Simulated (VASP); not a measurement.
Crystal: BIr.

```
Ir B
1.0
     3.04211    0.00000    0.00000
    -1.52105    2.63454    0.00000
     0.00000    0.00000    2.70297
Ir B
1 1
Direct
  0.66667 0.33333 0.00000
  0.00000 0.00000 0.50000
```

The cell comes from a database or a generator and needn't be the stable form of this composition.

| Property | Result |
| --- | --- |
| Program | VASP 6.6.1 |
| Task | relaxation of cell and atoms |
| Functional | PBEsol |
| Potentials or basis | VASP PAW PBE potentials, release 64 (Ir, B) |
| Cutoff | 600 eV |
| k mesh | 8 × 8 × 8 |
| Occupations | fermi-dirac, width 0.05 eV |
| Spin | no spin polarisation |

At the start: pressure -3.9 GPa; volume 10.83 Å³/atom.

How do energy, volume and symmetry change on relaxing?

Over 5 steps the energy falls by 2.1 meV/atom and the volume is 10.69 Å³/atom (-1.3 %); space group P-6m2 (No. 187, to 0.05 Å).

The path:
```tsv
step	energy change (eV)	largest force (eV/Å)	pressure (GPa)	volume (Å³)
1	0.0000	0.0000	-3.92	21.66
2	0.0110	0.0000	9.15	20.84
3	-0.0036	0.0000	0.19	21.39
4	-0.0041	0.0000	-0.06	21.38
5	-0.0042	0.0000	-0.01	21.38
```

Final structure:
```
Ir B
1.0
     3.02103    0.00000    0.00000
    -1.51052    2.61629    0.00000
     0.00000    0.00000    2.70468
Ir B
1 1
Direct
  0.66667 0.33333 0.00000
  0.00000 0.00000 0.50000
```

Caveat: the PAW data sets were made with another functional, which shifts forces and pressure a little.

The PBEsol cell relaxation behind this (2 atoms in its input) took 32 s on one MPI rank of Intel Xeon Platinum 8488C (Sapphire Rapids). Launch command: `mpirun -np 1 vasp_std > vasp.out`. The host was shared, so the time is rough.
